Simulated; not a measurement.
The cell is COD entry 1509537, as deposited and not checked against the literature; nothing was relaxed. The listed cell was then made from it by scaling, straining or moving an atom.

ScAg: DFT, PBEsol, all-electron LAPW, scalar-relativistic. What sets it apart from a plain run of this crystal: volume scaled by 1.06.

Command: `dft run input.yaml --threads 1 --pin off --max-ram 3072MiB --backend cpu --events-out ev --progress --plain --runs-dir out` The run took 14 s on 1 thread of Arm Neoverse V1, with other jobs on the host, peak memory 0.35 GiB.

```yaml
crystal:
  lattice:
    - [3.4789189501, 0.0, 0.0]
    - [0.0, 3.4789189501, 0.0]
    - [0.0, 0.0, 3.4789189501]
  atoms:
    - { symbol: Sc, position: [0.5, 0.5, 0.5] }
    - { symbol: Ag, position: [0.0, 0.0, 0.0] }
kpoints:
  mp_grid: { grid: [10, 10, 10] }
  band_path:
    path:
      - [0.0, 0.0, 0.0]
      - [0.0, 0.5, 0.0]
      - [0.5, 0.5, 0.0]
      - [0.0, 0.0, 0.0]
      - [0.5, 0.5, 0.5]
      - [0.0, 0.5, 0.0]
      - [0.5, 0.5, 0.5]
      - [0.5, 0.5, 0.0]
    npoints: 5
scf:
  occupations: { method: fermi_dirac, width: 0.05 }
hamiltonian:
  xc: pbesol
  pseudopotentials: { kind: all_electron, lapw: { basis_error: 0.0005 } }
output:
  forces: true
  stress: true
  eigenvalues: true
```

Output (standing set-up lines are left out):

```
LAPW: plane waves up to 7.623 Å⁻¹, error target 5.0e-4 eV per atom; small_component_spin mean_spin; Sc in spheres of 1.468 Å, 11 of its electrons in bands, Dirac shells []; Ag in spheres of 1.544 Å, 19 of its electrons in bands, Dirac shells []
Crystal: 2 atoms, lattice volume = 42.105 Å³
Basis set: ecut = 221.4024787128936 eV, 305 PW (Γ), exchange–correlation at level 2
Space group: Pm-3m (ITA 221), of the structure as read, at distance tolerance 3.5e-5 Å
iter 1 solved again at ethr=6.80e-4 eV; its pass at ethr=1.00e-1 eV (dr2=2.04e-1 eV) is discarded
SCF iter   1: F=—  HF=-165360.543348 eV  |F-HF|=—  |Δ(HF+E_count)|=         —  Δρ=2.32e-2  dr2=2.05e-1  ethr=6.80e-4  ⟨swp⟩=2.3  Hψ=7851  notcnv=0
preconditioner: auto → Kerker (q_TF=auto, 2.578 Å⁻¹)  [metal: Δε(μ)=0.033 eV  Ē_g=4.825 eV  σ=0.050 eV  W_gap=0.16  n_scr=18 (ndim 8)  ℏωp=21.4 eV  f_vac=0.000  D(μ)=2.16/eV (n_scr^D=18)]
SCF iter   2: F=—  HF=-165360.394119 eV  |F-HF|=—  |Δ(HF+E_count)|=   1.49e-1  Δρ=2.00e-2  dr2=3.86e-1  ethr=6.80e-4  ⟨swp⟩=3.0  Hψ=3827  notcnv=0
SCF iter   3: F=—  HF=-165359.690745 eV  |F-HF|=—  |Δ(HF+E_count)|=   7.03e-1  Δρ=8.20e-3  dr2=4.94e-2  ethr=6.80e-4  ⟨swp⟩=2.9  Hψ=3506  notcnv=0
SCF iter   4: F=—  HF=-165359.677650 eV  |F-HF|=—  |Δ(HF+E_count)|=         —  Δρ=3.96e-3  dr2=9.82e-3  ethr=1.65e-4  ⟨swp⟩=2.0  Hψ=3296  notcnv=0
the basis was enlarged: its passes take 171.3 KiB over the memory plan, 1 of 1 planned eigensolver slots
SCF iter   5: F=—  HF=-165359.677325 eV  |F-HF|=—  |Δ(HF+E_count)|=   3.25e-4  Δρ=1.48e-3  dr2=2.21e-3  ethr=3.27e-5  ⟨swp⟩=2.0  Hψ=3190  notcnv=0
iter 6 solved again at ethr=4.44e-7 eV; its pass at ethr=7.37e-6 eV (dr2=1.33e-4 eV) is discarded
SCF iter   6: F=—  HF=-165359.676853 eV  |F-HF|=—  |Δ(HF+E_count)|=   4.73e-4  Δρ=4.28e-4  dr2=1.33e-4  ethr=4.44e-7  ⟨swp⟩=2.1  Hψ=5371  notcnv=0
SCF iter   7: F=—  HF=-165359.676725 eV  |F-HF|=—  |Δ(HF+E_count)|=   1.28e-4  Δρ=2.41e-4  dr2=4.87e-5  ethr=4.43e-7  ⟨swp⟩=2.2  Hψ=3208  notcnv=0
SCF iter   8: F=—  HF=-165359.676714 eV  |F-HF|=—  |Δ(HF+E_count)|=   1.10e-5  Δρ=6.82e-5  dr2=1.99e-6  ethr=1.62e-7  ⟨swp⟩=2.1  Hψ=3203  notcnv=0
SCF iter   9: F=—  HF=-165359.676713 eV  |F-HF|=—  |Δ(HF+E_count)|=   8.30e-7  Δρ=1.79e-5  dr2=1.76e-7  ethr=6.63e-9  ⟨swp⟩=2.1  Hψ=3199  notcnv=0
SCF iter  10: F=-165359.676713 eV  HF=-165359.676713 eV  |F-HF|=6.17e-9  |Δ(HF+E_count)|=   3.32e-9  Δρ=5.19e-6  dr2=1.59e-8  ethr=5.86e-10  ⟨swp⟩=2.0  Hψ=3192  notcnv=0
SCF 1 converged in 10 iterations: F = -165359.676713 eV  dr2 = 1.59e-8
NSCF: frozen V_eff on 36 k-points
SCF converged after 10 iterations
Free energy (F): -165359.676713 eV
Harris-Foulkes:  -165359.676713 eV  (|F-HF|=6.17e-9)
Internal energy: -165359.662443 eV  (E = F + TS)
E sigma→0 (E₀):  -165359.669578 eV
Entropy (-TS):   -0.014270 eV (-7.135 meV/atom)
Fermi energy:    13.337764 eV
--- Per-component energies (eV) ---
  E_band       = -448.169719
  E_kinetic    = 172109.731199
  E_xc         = -5034.133420
  E_electrostatic = -332435.260222  (all electrons and nuclei)
  E_smearing   = -0.014270  (= −TS)
  E_closure    = 0.000000  (closes the sum)
  E_atoms      = -165350.916443  (free atoms, spherical and without spin; not in F)
  Σ components = -165359.676713   (vs F -165359.676713, Δ=0.00e0)
  Basis errors (estimates in eV, not in F): energy 1.0e-4 per atom: plane waves 8.0e-5 (4.1e-5 summed), levels above the bands 1.4e-27, relativity 7.7e-9, radial functions 2.1e-5, core shells 9.8e-8; eigenvalues (radial functions only) 7.4e-7; not estimated: angular momenta, meshes, grids; target (lapw.basis_error) 5.0e-4; muffin-tin radii Sc 1.468 Å, Ag 1.544 Å
--- Forces (eV/Å), atoms counted from 1 ---
  atom   1  Sc    -0.00000000     0.00000000     0.00000000
  atom   2  Ag    -0.00000000     0.00000000     0.00000000
  max |Σ_I F_I| component: 2.24e-30 eV/Å
--- Stress (GPa, compression-positive) ---
       -6.324973      -0.000000       0.000000
       -0.000000      -6.324973       0.000000
        0.000000       0.000000      -6.324973
  P = ⅓ Tr σ = -6.3250 GPa (-63.250 kbar)
--- Band table (eV; the first three rows and the last of 56) ---
  k-point 0: bands = ["-78.9934", "-42.4597", "-42.4597", "-42.4597", "-36.6707", "-15.3012", "-15.3012", "-15.3012", "6.7394", "7.9239", "7.9239", "8.8293", "8.8293", "8.8293", "13.8469", "13.8469", "15.8340", "15.8340", "15.8340"]
  k-point 1: bands = ["-78.9934", "-42.4605", "-42.4597", "-42.4597", "-36.6697", "-15.3126", "-15.3004", "-15.3004", "6.8842", "7.9501", "7.9825", "8.8092", "8.8092", "8.8393", "13.8118", "13.8370", "15.6247", "15.6247", "15.8145"]
  k-point 2: bands = ["-78.9933", "-42.4626", "-42.4595", "-42.4595", "-36.6673", "-15.3423", "-15.2984", "-15.2984", "7.2904", "8.0204", "8.1620", "8.7571", "8.7571", "8.8657", "13.6848", "13.7175", "15.1909", "15.1909", "15.7634"]
  k-point 55: bands = ["-78.9925", "-42.4665", "-42.4665", "-42.4665", "-36.6442", "-15.3923", "-15.3923", "-15.3923", "8.1664", "8.1664", "8.1664", "9.3313", "9.3313", "12.2269", "12.2269", "12.2269", "16.3196", "16.3196", "16.7076"]
```
